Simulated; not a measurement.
TlI under changes of volume

One of the cells (36.991 Å³/atom); the others are scaled copies at fixed shape and fractional positions:

```
Tl I
1.0
     4.19800    0.00000    0.00000
     0.00000    4.19800    0.00000
     0.00000    0.00000    4.19800
Tl I
1 1
Cartesian
  0.0000 0.0000 0.0000
  2.0990 2.0990 2.0990
```

```yaml
Program: an electronic-structure code
Functional: HSE06
Potentials_or_basis: built-in PAW
Cutoff: "420 eV (not typed: the program's choice for these potentials)"
k_mesh: 4 × 4 × 4
Occupations: fermi-dirac, width 0.05 eV
Spin: no spin polarisation
```

```tsv
volume (Å³/atom)	energy over the lowest point (meV/atom)	pressure (GPa)	gap on the mesh (eV)
34.772	32.49	2.7	1.91
35.511	21.38	2.1	2.03
36.251	?	?	?
36.991	6.80	1.1	2.25
37.731	2.75	0.7	2.35
38.471	0.55	0.3	2.44
39.211	0.00	0.0	2.53
```

Question: What does the run at 36.251 Å³/atom give?

Answer: Energy over the lowest point 12.92 meV/atom; pressure 1.6 GPa; gap on the mesh 2.14 eV.

Worked out: A Birch-Murnaghan fit of order 3 (a polynomial in V^(-2/3)) to the other rows has its minimum at 39.11 Å³/atom with B0 = V·E''(V) = 16.9 GPa and B' = 5.3. It gives 12.92 meV/atom at 36.251 Å³/atom, against the run's 12.92, and -dE/dV = 1.6 GPa, against 1.6. A straight line through the other rows of the gap, of slope 5.17 eV per unit of ln V, gives 2.13 eV, against the run's 2.14.

Energies are extrapolated to zero smearing.

Caveats: spin-orbit coupling is left out, which as a rule narrows the gap of such compounds by several tenths of an eV; the PAW data sets come from PBE, with cores solved anew for the run's functional, which leaves a small shift of forces and pressure; the thresholds are loose for stress.

A mesh can miss the band edges.

Run times: 7 timed runs behind this (HSE06 single point; inputs of 2 atoms) took 9.8 to 17 s of wall time each (median 12 s), on one NVIDIA H100 GPU, with 2 threads of AMD EPYC 7R13 (Zen 3). The hosts were shared, and the program was a development build.
